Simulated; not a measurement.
**Mg: what changed settings do**

All trials start from this input:

```yaml
crystal:
  lattice:
    - [0.0, 2.244256, 2.244256]
    - [2.244256, 0.0, 2.244256]
    - [2.244256, 2.244256, 0.0]
  atoms:
    - { symbol: Mg, position: [0.0, 0.0, 0.0] }
basis:
  ecutwfc: 420
kpoints:
  mp_grid: { grid: [10, 10, 10] }
hamiltonian:
  xc: pbe
scf:
  occupations: { method: gaussian, width: 0.1 }
output:
  forces: true
  stress: true
  eigenvalues: true
```

Command:

```bash
dft run input.yaml --threads 1 --pin off --max-ram 1331MiB --backend cpu --events-out ev --progress --plain --runs-dir out
```

The run converges in 6 SCF iterations on 47 irreducible k-points: pressure 0.80 GPa, no gap.

Settings here are deliberately varied, not converged. Each trial's input is given as a difference from the reference's; energies are extrapolated to zero smearing where there is one, and pressure is positive in compression. Charged cells sit in a uniform background, and their pressures hang on that convention.

Problem. Trial 1:

```diff
 kpoints:
-  mp_grid: { grid: [10, 10, 10] }
+  mp_grid: { grid: [2, 1, 7], shift: [0.5, 0.5, 0.5] }
 scf:
-  occupations: { method: gaussian, width: 0.1 }
+  occupations: { method: fixed }
+  lower_state_search: "off"
+  smearing: 0.1
+  max_iter: 63
+relax:
+  adjacent_minimum: "off"
+  f_tol: 0.008
+  max_steps: 10
+  cell: { p_target: 20 }
```

What does the program give?

Solution. The program refuses the input:

```text
Error: YAML parse error: error: line 17 column 3: unknown field `smearing`, expected one of max_iter, algorithm, n_extra_bands, self_checks, convergence, lower_state_search, omitted_lower_state_checks, lower_solution_reach, mixing, occupations, eigensolver, initial_density, exx
```

Next try, without the unknown key:

```diff
 scf:
-  smearing: 0.1
```

It warns that the mesh lowers the symmetry. The run stops unconverged after 45 SCF iterations:

```text
Error: variable-cell relaxation did not converge after 10 steps: max|allowed force component| = 0.00e0 eV/Å (threshold 8.0e-3), largest principal stress residual = 6.49e1 GPa on the free part of the cell (threshold 5.0e-2). Raise `relax.max_steps` over both its present limit and 10 …
```

Next try, with these keys changed back:

```diff
-relax:
-  adjacent_minimum: "off"
-  f_tol: 0.008
-  max_steps: 10
-  cell: { p_target: 20 }
```

The run converges in 6 SCF iterations on 7 irreducible k-points: energy 2.30 eV per atom above the reference, pressure 9.48 GPa, gap on the sampled k-points 0.36 eV (the reference is a metal, so it comes from the sampling or the changed settings). It warns that the mesh lowers the symmetry.

Problem. Trial 2:

```diff
+total_charge: 13
 basis:
-  ecutwfc: 420
+  ecutwfc: 150
+  ecutrho_ratio: 4
 scf:
+  max_iter: 90
```

What does the program give?

Solution. The program refuses the input:

```text
Error: inconsistent input (total_charge): 13 leaves -3.000 electrons of the 10 valence electrons — a charged cell must keep at least one electron
```

Next try, with these keys changed back:

```diff
-total_charge: 13
```

The run converges in 6 SCF iterations on 47 irreducible k-points: energy 15.38 eV per atom above the reference, pressure 4.57 GPa (unreliable at so low a cutoff), no gap. It warns that the cutoff lies under the recommended one, 420 eV for these potentials.

Problem. Trial 3:

```diff
 crystal:
   atoms:
-    - { symbol: Mg, position: [0.0, 0.0, 0.0] }
+    - { symbol: Mg, position: [0.0, 0.0, 0.0], spin: 3.0 }
-basis:
-  ecutwfc: 420
+basis: {}
 scf:
+  lower_state_search: "off"
 output:
-  eigenvalues: true
+  eigenvalues: false
+  populations: true
+magnetization:
+  spin_polarized: true
```

How does this run end?

Solution. The run converges in 14 SCF iterations on 47 irreducible k-points: the reference's energy to 0.01 meV per atom, pressure 0.80 GPa, cell moment 0.00 μB. It warns that the starting moments were lost.

Problem. Trial 4:

```diff
 hamiltonian:
-  xc: pbe
+  xc: pbesol
+  dispersion: none
 scf:
+  self_checks: high
 output:
+  populations: true
```

What does the program give?

Solution. The run converges in 6 SCF iterations on 47 irreducible k-points: pressure 0.09 GPa, no gap.

Problem. Trial 5:

```diff
 basis:
+  xc_grid: 3
 hamiltonian:
-  xc: pbe
+  xc: lda
```

What does the program give?

Solution. The run converges in 6 SCF iterations on 47 irreducible k-points: pressure -1.40 GPa, no gap.

Problem. Trial 6 (the one atom moved, which only shifts the crystal as a whole):

```diff
 crystal:
   atoms:
-    - { symbol: Mg, position: [0.0, 0.0, 0.0] }
+    - { symbol: Mg, position: [-0.0433487345, 0.022065058, -0.0148416972] }
 basis:
-  ecutwfc: 420
+  ecutwfc: "19 Ry"
 kpoints:
-  mp_grid: { grid: [10, 10, 10] }
+  mp_grid: { grid: [2, 3, 8], shift: [0.5, 0.5, 0.5] }
 hamiltonian:
-  xc: pbe
+  xc: revpbe
+  pseudopotentials: { kind: nc }
 scf:
-  occupations: { method: gaussian, width: 0.1 }
+  occupations: { method: gaussian }
```

What happens?

Solution. The run converges in 7 SCF iterations on 24 irreducible k-points: pressure 6.13 GPa (unreliable at so low a cutoff). It warns that the cutoff lies under the recommended one, 1143 eV for these potentials; that the mesh lowers the symmetry.

Problem. Trial 7 (volume scaled):

```diff
 crystal:
   lattice:
-    - [0.0, 2.244256, 2.244256]
-    - [2.244256, 0.0, 2.244256]
-    - [2.244256, 2.244256, 0.0]
+    - [0.0, 2.1771882782, 2.1771882782]
+    - [2.1771882782, 0.0, 2.1771882782]
+    - [2.1771882782, 2.1771882782, 0.0]
 kpoints:
-  mp_grid: { grid: [10, 10, 10] }
+  mp_grid: { grid: [2, 2, 2] }
 scf:
-  occupations: { method: gaussian, width: 0.1 }
+  occupations: { method: fermi_dirac, width: 0.0084 }
```

What happens?

Solution. The run converges in 6 SCF iterations on 3 irreducible k-points: energy 1.16 eV per atom above the reference, pressure 10.77 GPa, no gap.

Problem. Trial 8:

```diff
 scf:
-  occupations: { method: gaussian, width: 0.1 }
+  occupations: { method: tetrahedron }
```

What does the program give?

Solution. The run converges in 5 SCF iterations on 47 irreducible k-points: energy 0.62 meV per atom above the reference, pressure 0.55 GPa, no gap. It warns that the printed bands weren't solved further after the SCF; that forces and stress under tetrahedra may miss the energy's slope.

Problem. Trial 9:

```diff
 kpoints:
-  mp_grid: { grid: [10, 10, 10] }
+  mp_grid: { kspacing: 0.4 }
 hamiltonian:
-  xc: pbe
+  xc: pbesol
+  dispersion: d3bj
 scf:
-  occupations: { method: gaussian, width: 0.1 }
+  occupations: { method: methfessel_paxton, width: 0.12 }
+  max_iter: 300
```

What does the program give?

Solution. The run converges in 5 SCF iterations on 20 irreducible k-points: pressure -1.87 GPa, no gap.

Problem. Trial 10:

```diff
 kpoints:
-  mp_grid: { grid: [10, 10, 10] }
+  mp_grid: { grid: [6, 6, 6], shift: [0.5, 0.5, 0.5] }
 scf:
+  n_extra_bands: 0
+  max_iter: 50
+relax:
+  adjacent_minimum: "off"
+  f_tol: 0.06
+  max_steps: 5
```

How does this run end?

Solution. The program refuses the input:

```text
Error: inconsistent input (scf.n_extra_bands, scf.occupations.method): n_bands = 5 leaves no empty band above the 5 bands per channel that the deck's 10 electrons occupy, and the occupations search for the Fermi level (a smearing at a finite width, or tetrahedra): a level found among occupied bands alone can fill a metal as an insulator …
```

Next try, with these keys changed back:

```diff
 scf:
-  n_extra_bands: 0
```

The relaxation ends after 1 step and 6 SCF iterations, 0.00 meV per atom in free energy under its start, at 22.61 Å³/atom: energy 6.08 meV per atom above the reference, pressure 0.80 GPa, no gap. It warns that the SCF threshold is loose for the stress; that the mesh lowers the symmetry.

Problem. Trial 11:

```diff
 crystal:
+  symmetry: { tolerance: 0.001 }
+total_charge: -1
 hamiltonian:
-  xc: pbe
+  xc: lda
```

How does this run end?

Solution. The run converges in 7 SCF iterations on 47 irreducible k-points: pressure -16.22 GPa (with the neutralising background of the charged cell), no gap.

Problem. Trial 12:

```diff
 kpoints:
-  mp_grid: { grid: [10, 10, 10] }
+  mp_grid: { grid: [4, 4, 4], shift: [0.5, 0.5, 0.5] }
+  band_path: { path: [VBM, CBM], npoints: 5 }
```

What does the program give?

Solution. The run converges in 6 SCF iterations on 10 irreducible k-points: energy 45.2 meV per atom above the reference, pressure 0.81 GPa, no gap. It warns that the mesh lowers the symmetry.

Timing: 14 of the runs behind this (1 unconverged or failed) lasted 0.88 to 10 s of wall time each (median 2 s), on one thread (processor not recorded). Of these: revPBE single point, 1 s; PBE single point (7 runs), 0.88 to 10 s each; PBEsol+D3(BJ) single point, 1.9 s; PBEsol single point, 2 s; PBE relaxation, 2.2 s; LDA single point (2 runs), 2 to 2.5 s each. This isn't a like-for-like benchmark. The program was a development build.
